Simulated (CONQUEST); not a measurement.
Runs of CONQUEST 1.3 on LiHg. The structure is cubic, space group Pm-3m (No. 221). The conventional cell has a = 3.287 Å, b = 3.287 Å, c = 3.287 Å, α = 90.00°, β = 90.00°, γ = 90.00°. Hg (site symmetry m-3m) is surrounded by 8 Li at 2.85 Å. Li (site symmetry m-3m) is surrounded by 8 Hg at 2.85 Å. 

| potentials or basis | cell | gap on the mesh (eV) | pressure (GPa) | largest force (eV/Å) |
| --- | --- | --- | --- | --- |
| PseudoDojo NC PBE, DZ, grid cutoff 120 Ha | as given | none | 11.5 | - |
| PseudoDojo NC PBE, SZP, grid cutoff 120 Ha | as given | none | 3.5 | - |
| PseudoDojo NC PBE, SZP, grid cutoff 120 Ha | atoms moved at random, drawn with an rms of 0.05 Å | none | 4.0 | 0.29 |
| PseudoDojo NC PBE, DZP, grid cutoff 120 Ha | atoms moved at random, drawn with an rms of 0.05 Å | none | 3.9 | 0.28 |
| PseudoDojo NC PBE, DZ, grid cutoff 120 Ha | atoms moved at random, drawn with an rms of 0.05 Å | none | 11.1 | 0.39 |
| PseudoDojo NC PBE, DZP, grid cutoff 120 Ha | as given | none | (a) | - |
| PseudoDojo NC PBE, SZ, grid cutoff 120 Ha | as given | none | 20.7 | - |
| PseudoDojo NC PBE, SZ, grid cutoff 120 Ha | atoms moved at random, drawn with an rms of 0.05 Å | none | 20.3 | 0.34 |

Alike in all rows: task single point; level PBE; no spin polarisation; k mesh 8 × 8 × 8; smearing fermi-dirac 0.05 eV.

Q: Fill in the values left out.

A: (a) 3.4.

Caveats: the basis of atomic orbitals isn't converged, which shifts pressures, moduli and gaps; the atomic basis is small (some runs); so large a pressure means that the cell lies far from this level's equilibrium, or that cutoff or potentials fall short (some runs).

A k mesh can miss the band edges, and the runs leave out spin-orbit coupling on Hg.

A gap of «none» marks a metal or a gap under the smearing width.

Timing: 8 timed runs behind this (PBE single point) needed 11 to 55 s of wall time each (median 31 s), on one thread of Intel Xeon Platinum 8488C (Sapphire Rapids). Launch command: `OMP_NUM_THREADS=1 Conquest`. The hosts were shared with other jobs.
